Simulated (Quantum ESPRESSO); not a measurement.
Crystal: ZnS.

```
Zn S
1.0
     0.00000    2.70200    2.70200
     2.70200    0.00000    2.70200
     2.70200    2.70200    0.00000
Zn S
1 1
Cartesian
  4.0530 4.0530 4.0530
  0.0000 0.0000 0.0000
```

Base run:

```yaml
Program: Quantum ESPRESSO 7.5
Functional: LDA
Potentials_or_basis: GBRV 1.5 LDA
Cutoff: 612 eV
Density_cutoff: 4898 eV
k_mesh: 9 × 9 × 9
Occupations: fermi-dirac, width 0.05 eV
Spin: no spin polarisation
```

Its results: band gap on the k mesh 1.85 eV, direct.

Task: The run is repeated on the same cell with these changes: functional from LDA to PBEsol; potentials or basis from GBRV 1.5 LDA to PseudoDojo 0.4.1 SR PBEsol standard; cutoff from 612 eV to 1143 eV; density cutoff from 4898 eV to 4572 eV. What comes out?

Result: Band gap on the k mesh 1.98 eV, direct.

Time and hardware: of two timed runs behind this (inputs of 2 atoms), the shorter took 34 s of wall time and the longer 58 s, on one thread of AMD EPYC 7B13 (Zen 3). The hosts were shared, so the times are rough.
